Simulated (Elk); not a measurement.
# Ru: equation of state with PBE

Crystal: Ru.

```xyz
2
Lattice="2.7058 0.0000 0.0000 -1.3529 2.3433 0.0000 0.0000 0.0000 4.2819" Properties=species:S:1:pos:R:3 pbc="T T T"
Ru    1.3529    0.7811    3.2114
Ru    0.0000    1.5622    1.0705
```

* Program: Elk 11.2.3 (patched build)
* Task: equation of state
* Functional: PBE
* Potentials or basis: APW+lo converged
* rgkmax: 10
* k mesh: 11 × 11 × 6
* Occupations: fermi-dirac, width 0.05 eV
* Spin: no spin polarisation
* Muffin-tin radii: Ru 2.34 bohr
* gmaxvr: 20
* lmaxapw: 10
* lmaxo: 8
* nrmtscf: 1.5
* nxlo: 2
* lorbcnd: yes
* nempty: 8
* epspot: 1e-06
* epsengy: 1e-05
* maxscl: 120
* tforce: yes

```yaml
Equilibrium_volume: 13.77 Å³/atom
Bulk_modulus_at_fixed_shape_and_positions: 312 GPa
Pressure_derivative_of_the_bulk_modulus: 4.8
```

Energy against volume, from the lowest point:
```
volume (Å³/atom)  energy (meV/atom)
          12.760              82.59
          13.032              42.09
          13.303              15.83
          13.575               2.25
          13.846               0.00
          14.118               7.85
          14.389              24.67
```

All runs of the series together: 4.3 min on 4 threads of Intel(R) Xeon(R) Platinum 8488C (Sapphire Rapids) (shared host).

Caveat: the cell was scaled at fixed shape and fractional positions, which overstates the stiffness of a crystal with free parameters, most of all of layers and chains.
